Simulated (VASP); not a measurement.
Set up this calculation in VASP 6.6.1, as the native input.

```
Task                   : relaxation of cell and atoms
Functional             : PBE
Potentials or basis    : VASP PAW PBE potentials, release 64 (Ti_sv, B)
Cutoff                 : 520 eV
k mesh                 : 18 × 18 × 18
Occupations            : gaussian, width 0.1 eV
Spin                   : no spin polarisation
Further INCAR settings : ALGO = Normal; EDIFF = 1e-06; IBRION = 2; EDIFFG = -0.01; NSW = 90; ISIF = 3
```

The structure of TiB lies in POSCAR:

```
TiB
1.0
    0.0000000000      2.1010000000      2.1010000000
    2.1010000000      0.0000000000      2.1010000000
    2.1010000000      2.1010000000      0.0000000000
Ti B
1 1
Direct
    0.7500000000      0.7500000000      0.7500000000
    0.0000000000      0.0000000000      0.0000000000
```

One way to write it, as run:

INCAR

```
SYSTEM = TiB
ALGO = Normal
EDIFF = 1E-6
EDIFFG = -0.01
ENCUT = 520
GGA = PE
IBRION = 2
ISIF = 3
ISMEAR = 0
LASPH = .True.
LCHARG = .False.
LREAL = .False.
LWAVE = .False.
NELM = 120
NSW = 90
PREC = Accurate
SIGMA = 0.1
```

KPOINTS

```
k-points
0
Gamma
  18 18 18
  0 0 0
```

Potentials or basis: VASP PAW PBE potentials, release 64 (Ti_sv, B).

Launch:

```sh
$ cat potpaw_PBE.64/Ti_sv/POTCAR potpaw_PBE.64/B/POTCAR > POTCAR
$ mpirun -np 1 vasp_std > vasp.out
```

Results of the run:

The relaxed volume is 15.17 Å³/atom, the relaxed cell is a = 3.501 Å, b = 3.501 Å, c = 3.501 Å, α = 60.00°, β = 60.00°, γ = 60.00° and the space group after relaxing (to 0.05 Å) is F-43m (No. 216). The energy gained by relaxing is 1528.2 meV/atom. The ionic steps are 21. The pressure after relaxing is 0.0 GPa. The band gap on the k mesh is none (metal or under the smearing width).

Caveat: the volume moved by over 15 % at a fixed basis, so the end points are rough; the volume moved by +64 % from the deposited cell, more than functionals usually miss.

Wall time 98 s on 1 thread of Intel(R) Xeon(R) 6975P-C (Granite Rapids) (shared host), peak memory 0.18 GiB.
